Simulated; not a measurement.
Take a crystal in which Sn has been replaced by Ge on all its sites, with the cell rescaled by a rough guess (in some cases also distorted within its space group) and nothing relaxed:

```yaml
crystal:
  lattice:
    - [4.13731, 0.00000, 0.00000]
    - [0.00000, 4.13731, 0.00000]
    - [0.00000, 0.00000, 10.61106]
  atoms:
    - { symbol: Ge, position: [0.50000, 0.00000, 0.37223] }
    - { symbol: Ge, position: [0.00000, 0.50000, 0.62777] }
    - { symbol: Se, position: [0.50000, 0.00000, 0.61604] }
    - { symbol: Se, position: [0.00000, 0.50000, 0.38396] }
```

All numbers below come from DFT PBEsol, scalar-relativistic, plane waves, PAW.

Cutoff 420 eV; k points 8×8×4 on the computed 4-atom cell (Γ-centred); Gaussian smearing, width 0.02 eV; no spin polarisation.

(1) What pressure does the cell carry?

(2) Is it a metal on this mesh?

(3) What is its energy against the elements in their standard states?

The cell holds layers, and where no dispersion correction was added their binding is poorly described.

Answers

(1) The pressure is -3.0 GPa (positive in compression), so the cell would contract.

(2) No: the gap is 1.16 eV, the least direct gap 1.16 eV.

(3) -0.086 eV/atom at this unrelaxed geometry, with the elements in the same functional.

This form isn't the usual stable structure of the compound.

Timing: 3 timed runs behind this (inputs of 2 to 4 atoms) took 0.92 to 26 s of wall time each, on 1 to 4 threads (processor not recorded). Of these: PBEsol single point, 26 s on one thread. Launch command of the longest: `dft run input.yaml --threads 1 --pin off --max-ram 1331MiB --backend cpu --events-out ev --progress --plain --runs-dir out`. The program was a development build.
